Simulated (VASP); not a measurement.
# SiO2 (P3_221) in VASP: a series of runs

One crystal, SiO2, is run at these levels: PBE; tasks: single point, relaxation of cell and atoms.

All numbers are computed with VASP 6.6.1; they aren't measurements. Logs are shortened: lines on timing, memory, paths and dates and some standing lists are left out, and cuts for length are marked.

## 1. The crystal as given

Symmetry: P3_221, No. 154, trigonal system. Conventional cell: a = 5.020 Å, b = 5.020 Å, c = 5.509 Å, α = 90.00°, β = 90.00°, γ = 120.00°. Si (site symmetry 2) has 4 O at 1.63 Å as nearest neighbours. O (site symmetry 1) has 2 Si at 1.63 Å as nearest neighbours.

The cell comes from a database or a generator and needn't be the stable form of this composition.

## 2. Single point, PBE

The input, INCAR:

```
PREC = Accurate ; ENCUT = 520
EDIFF = 1E-7 ; ISMEAR = 0
SIGMA = 0.02 ; LREAL = False
LASPH = True ; NELM = 100
ALGO = Normal ; ISIF = 2
LWAVE = False ; LCHARG = False
GGA = PE ; NBANDS = 34
```

The input, KPOINTS:

```
Automatic mesh
0
Gamma
  6 6 4
```

The input, POSCAR:

```
SiO2
1.0
    5.0197238199      0.0000000000      0.0000000000
   -2.5098619100      4.3472083480      0.0000000000
    0.0000000000      0.0000000000      5.5090138730
Si O
3 6
Direct
    0.0000000000      0.4764485358      0.3333333333
    0.5235514642      0.5235514642      0.0000000000
    0.4764485358      0.0000000000      0.6666666667
    0.1585709312      0.7441163857      0.5388453805
    0.5855454545      0.8414290688      0.8721787138
    0.2558836143      0.4144545455      0.2055120472
    0.4144545455      0.2558836143      0.7944879528
    0.8414290688      0.5855454545      0.1278212862
    0.7441163857      0.1585709312      0.4611546195
```

Potentials or basis: VASP PAW PBE potentials, release 64 (Si, O).

Command:

```sh
> cat potpaw_PBE.64/Si/POTCAR potpaw_PBE.64/O/POTCAR > POTCAR
> mpirun -np 1 vasp_std > vasp.out
```

OUTCAR:

```text
PREC = Accurate
   ENCUT = 520
   EDIFF = 1E-7
   ISMEAR = 0
   LREAL = False
   LASPH = True
   NELM = 100
   ISIF = 2
   GGA = PE

 ion  position               nearest neighbor table
   1  0.000  0.476  0.333-   6 1.63   9 1.63   8 1.63   4 1.63   2 3.12   2 3.12   3 3.12   3 3.12

   2  0.524  0.524  0.000-   8 1.63   5 1.63   6 1.63   7 1.63   1 3.12   1 3.12   3 3.12   3 3.12

   3  0.476  0.000  0.667-   7 1.63   4 1.63   5 1.63   9 1.63   2 3.12   2 3.12   1 3.12   1 3.12

   4  0.159  0.744  0.539-   3 1.63   1 1.63
   5  0.586  0.841  0.872-   2 1.63   3 1.63
   6  0.256  0.414  0.206-   1 1.63   2 1.63
   7  0.414  0.256  0.794-   3 1.63   2 1.63
   8  0.841  0.586  0.128-   2 1.63   1 1.63
   9  0.744  0.159  0.461-   1 1.63   3 1.63

  LATTYP: Found a hexagonal cell.
 ALAT       =     5.0197238199
 C/A-ratio  =     1.0974735007

  Lattice vectors:

 A1 = (   5.0197238199,   0.0000000000,   0.0000000000)
 A2 = (  -2.5098619100,   4.3472083480,   0.0000000000)
 A3 = (   0.0000000000,   0.0000000000,   5.5090138730)

Analysis of symmetry for initial positions (statically):
=====================================================================
 Subroutine PRICEL returns:
 Original cell was already a primitive cell.

 Routine SETGRP: Setting up the symmetry group for a
 hexagonal supercell.

 Subroutine GETGRP returns: Found  6 space group operations
 (whereof  2 operations were pure point group operations)
 out of a pool of 24 trial point group operations.

The static configuration has the point symmetry C_2 .
 The point group associated with its full space group is D_3 .

Analysis of symmetry for dynamics (positions and initial velocities):
=====================================================================
 Subroutine PRICEL returns:
 Original cell was already a primitive cell.

 Routine SETGRP: Setting up the symmetry group for a
 hexagonal supercell.

 Subroutine GETGRP returns: Found  6 space group operations
 (whereof  2 operations were pure point group operations)
 out of a pool of 24 trial point group operations.

The dynamic configuration has the point symmetry C_2 .
 The point group associated with its full space group is D_3 .

 Subroutine INISYM returns: Found  6 space group operations
 (whereof  2 operations are pure point group operations),
 and found     1 'primitive' translations

----------------------------------------------------------------------------------------

                                     Primitive cell

  volume of cell :     120.2165

  direct lattice vectors                    reciprocal lattice vectors
     5.019723820  0.000000000  0.000000000     0.199214147  0.115016342  0.000000000
    -2.509861910  4.347208348  0.000000000     0.000000000  0.230032683  0.000000000
     0.000000000  0.000000000  5.509013873     0.000000000  0.000000000  0.181520690

  length of vectors
     5.019723820  5.019723820  5.509013873     0.230032683  0.230032683  0.181520690

  position of ions in fractional coordinates (direct lattice)
     1.000000000  0.476448536  0.333333333
     0.523551464  0.523551464  0.000000000
     0.476448536  0.000000000  0.666666667
     0.158570931  0.744116386  0.538845380
     0.585545455  0.841429069  0.872178714
     0.255883614  0.414454546  0.205512047
     0.414454545  0.255883614  0.794487953
     0.841429069  0.585545455  0.127821286
     0.744116386  0.158570931  0.461154620

  ion indices of the primitive-cell ions
   primitive index   ion index
                 1           1
                 2           2
                 3           3
                 4           4
                 5           5
                 6           6
                 7           7
                 8           8
                 9           9

----------------------------------------------------------------------------------------

 KPOINTS: Automatic mesh

Automatic generation of k-mesh.
 Grid dimensions read from file:
 generate k-points for:    6    6    4

 Generating k-lattice:

  Cartesian coordinates                     Fractional coordinates (reciprocal lattice)
     0.033202358  0.019169390  0.000000000     0.166666667  0.000000000  0.000000000
     0.000000000  0.038338781  0.000000000     0.000000000  0.166666667  0.000000000
     0.000000000  0.000000000  0.045380173     0.000000000  0.000000000  0.250000000

  Length of vectors
     0.038338781  0.038338781  0.045380173

  Shift w.r.t. Gamma in fractional coordinates (k-lattice)
     0.000000000  0.000000000  0.000000000

 Subroutine IBZKPT returns following result:
 ===========================================

 Found     24 irreducible k-points:

 Following reciprocal coordinates:
            Coordinates               Weight
  0.000000  0.000000  0.000000      1.000000
  0.166667  0.000000  0.000000      6.000000
  0.333333  0.000000  0.000000      6.000000
  0.500000  0.000000  0.000000      3.000000
  0.166667  0.166667  0.000000      6.000000
  0.333333  0.166667  0.000000     12.000000
[... 16 lines left out ...]
  0.333333  0.166667  0.500000     12.000000
  0.333333  0.333333  0.500000      2.000000
   k-points           NKPTS =     24   k-points in BZ     NKDIM =     24   number of bands    NBANDS=     34
   number of dos      NEDOS =    301   number of ions     NIONS =      9
   total plane-waves  NPLWV =  67200
   dimension x,y,z NGX =    40 NGY =   40 NGZ =   42
   dimension x,y,z NGXF=    80 NGYF=   80 NGZF=   84
   ions per type =               3   6
   NGX,Y,Z   is equivalent  to a cutoff of  13.25, 13.25, 12.67 a.u.
   NGXF,Y,Z  is equivalent  to a cutoff of  26.49, 26.49, 25.35 a.u.
 SYSTEM =  unknown system
   PREC   = accura    normal or accurate (medium, high low for compatibility)
   ISTART =      0    job   : 0-new  1-cont  2-samecut
   ICHARG =      2    charge: 1-file 2-atom 10-const
   ISPIN  =      1    spin polarized calculation?
   LNONCOLLINEAR =      F non collinear calculations
   LSORBIT =      F    spin-orbit coupling
   LASPH  =      T    aspherical Exc in radial PAW
   ENCUT  =  520.0 eV  38.22 Ry    6.18 a.u.   9.33  9.33 10.24*2*pi/ulx,y,z
   NELM   =    100;   NELMIN=  2; NELMDL= -5     # of ELM steps
   EDIFF  = 0.1E-06   stopping-criterion for ELM
   LREAL  =      F    real-space projection
   EDIFFG = 0.1E-05   stopping-criterion for IOM
   NSW    =      0    number of steps for IOM
   IBRION =     -1    ionic relax: 0-MD 1-quasi-New 2-CG
   NFREE  =      0    steps in history (QN), initial steepest desc. (CG)
   ISIF   =      2    stress and relaxation
   ISYM   =      2    0-nonsym 1-usesym 2-fastsym
   POTIM  = 0.5000    time-step for ionic-motion
   TEBEG  =    0.0;   TEEND  =   0.0 temperature during run
   PSTRESS=    0.0 pullay stress
   NELECT =      48.0000    total number of electrons
   NUPDOWN=      -1.0000    fix difference up-down
   EMIN   =  10.00;   EMAX   =-10.00  energy-range for DOS
   EFERMI =   0.00;   METHOD = LEGACY
   ISMEAR =     0;   SIGMA  =   0.02  broadening in eV -4-tet -1-fermi 0-gaus
   EFERMI_NEDOS =   21; number of points for ismear=-14 and -15
   IALGO  =     38    algorithm
   IMIX   =      4    mixing-type and parameters
     AMIX     =   0.40;   BMIX     =  1.00
     AMIX_MAG =   1.60;   BMIX_MAG =  1.00
  volume/ion in A,a.u.               =      13.36        90.14
  Fermi-wavevector in a.u.,A,eV,Ry     =   1.205500  2.278065 19.772396  1.453230
  Thomas-Fermi vector in A             =   2.341194
   LORBIT       =      0    0 simple, 1 ext, 2 COOP (PROOUT), +10 PAW based schemes
   GGA     = PE    functional components
   LHFCALC =     F    Hartree Fock is set to
   AEXX    =    0.0000 exact exchange contribution
   IVDW    =     0    specifies the selected vdW correction
   LEPSILON=     F    determine dielectric tensor
   LRPA    =     F    only Hartree local field effects (RPA)
 non-spin polarized calculation
 Gauss-broadening in eV      SIGMA  =   0.02
  energy-cutoff  :      520.00
  volume of cell :      120.22
 maximum number of plane-waves:      3284
 NGX is ok and might be reduce to    40
   NGX = 19   NGY = 19   NGZ = 21

 number of electron      47.9999994 magnetization

 Free energy of the ion-electron system (eV)
  ---------------------------------------------------
  ext. energy  EPLUGINS =         0.00000000
  ---------------------------------------------------
  free energy    TOTEN  =       -71.14526957 eV

  energy without entropy =      -71.14526957  energy(sigma->0) =      -71.14526957

 E-fermi :   0.7358     XC(G=0):  -8.9005

 val. band max:        0.6363080071   @ k =   0.3333   0.3333   0.0000
 cond. band min:       6.3191826743   @ k =   0.0000   0.0000   0.0000
 fundamental gap:      5.6828746673
 Fermi energy:         0.7358449932

 k-point     1 :       0.0000    0.0000    0.0000
  band No.  band energies     occupation
      1     -18.6082      2.00000
      2     -17.1680      2.00000
      3     -17.1680      2.00000
      4     -16.5701      2.00000
      5     -16.5336      2.00000
      6     -16.5336      2.00000
[... 26 lines left out ...]
     33      13.2413      0.00000
     34      13.2470      0.00000

 k-point     2 :       0.1667    0.0000    0.0000
  band No.  band energies     occupation
      1     -18.5327      2.00000
      2     -17.2605      2.00000
      3     -17.1595      2.00000
      4     -16.5822      2.00000
      5     -16.5463      2.00000
      6     -16.5389      2.00000
[... 26 lines left out ...]
     33      12.9055      0.00000
     34      13.1076      0.00000
[... 775 lines left out ...]
     33      11.7188      0.00000
     34      12.2538      0.00000

 k-point    24 :       0.3333    0.3333    0.5000
  band No.  band energies     occupation
      1     -18.0832      2.00000
      2     -17.4628      2.00000
      3     -17.4628      2.00000
      4     -16.6203      2.00000
      5     -16.5745      2.00000
      6     -16.5745      2.00000
[... 26 lines left out ...]
     33      12.0700      0.00000
     34      12.0818      0.00000

------------------------ aborting loop because EDIFF is reached ----------------------------------------

  FORCE on cell =-STRESS in cart. coord.  units (eV):
  Direction    XX          YY          ZZ          XY          YZ          ZX
  --------------------------------------------------------------------------------------
  -------------------------------------------------------------------------------------
  Total        0.0943940      0.0943940      0.1119598     -0.0000000      0.0000000      0.0000000
  in kB        1.2580294      1.2580294      1.4921365     -0.0000000      0.0000000      0.0000000
  external PRESSURE =       1.3360651 kB  Pullay stress =       0.0000000 kB

 VOLUME and BASIS-vectors are now :
 -----------------------------------------------------------------------------
  energy-cutoff  :      520.00
  volume of cell :      120.22
      direct lattice vectors                 reciprocal lattice vectors
     5.019723820  0.000000000  0.000000000     0.199214147  0.115016342  0.000000000
    -2.509861910  4.347208348  0.000000000     0.000000000  0.230032683  0.000000000
     0.000000000  0.000000000  5.509013873     0.000000000  0.000000000  0.181520690

 POSITION                                       TOTAL-FORCE (eV/Angst)
 -----------------------------------------------------------------------------------
     -1.19582      2.07122      1.83634         0.005128     -0.008883      0.000000
      1.31404      2.27599      0.00000         0.005128      0.008883      0.000000
      2.39164      0.00000      3.67268        -0.010257      0.000000     -0.000000
     -1.07165      3.23483      2.96851         0.007425     -0.004342     -0.002985
      0.82741      3.65787      4.80484        -0.007473     -0.004259     -0.002985
      0.24424      1.80172      1.13217         0.000048      0.008601     -0.002985
      1.43821      1.11238      4.37685         0.007425      0.004342      0.002985
      2.75410      2.54549      0.70417         0.000048     -0.008601      0.002985
      3.33727      0.68934      2.54051        -0.007473      0.004259      0.002985
 -----------------------------------------------------------------------------------
    total drift:                               -0.000001     -0.000001      0.000000

  FREE ENERGIE OF THE ION-ELECTRON SYSTEM (eV)
  ---------------------------------------------------
  free  energy   TOTEN  =       -71.1452695745 eV

  energy  without entropy=      -71.1452695745  energy(sigma->0) =      -71.14526957
```

Run time: 39 s. Hardware: 1 thread of Intel Xeon 6975P-C (Granite Rapids), shared host; peak memory 0.27 GiB.

What came out:

| Quantity | Value |
| --- | --- |
| Free energy | -71.1453 eV |
| Pressure | 0.1 GPa |
| Largest force | 0.010 eV/Å |
| Band gap on the k mesh | 5.68 eV, indirect (least direct gap 6.02 eV) |

Forces in eV/Å, atoms in the order of the input:
```
Si   0.005 -0.009  0.000
Si   0.005  0.009  0.000
Si  -0.010  0.000  0.000
O    0.007 -0.004 -0.003
O   -0.007 -0.004 -0.003
O    0.000  0.009 -0.003
O    0.007  0.004  0.003
O    0.000 -0.009  0.003
O   -0.007  0.004  0.003
```

A k mesh can miss the band edges. A hybrid or GW would open this gap; PBE tends to underestimate it.

(Part 1 of 2 ends here.)
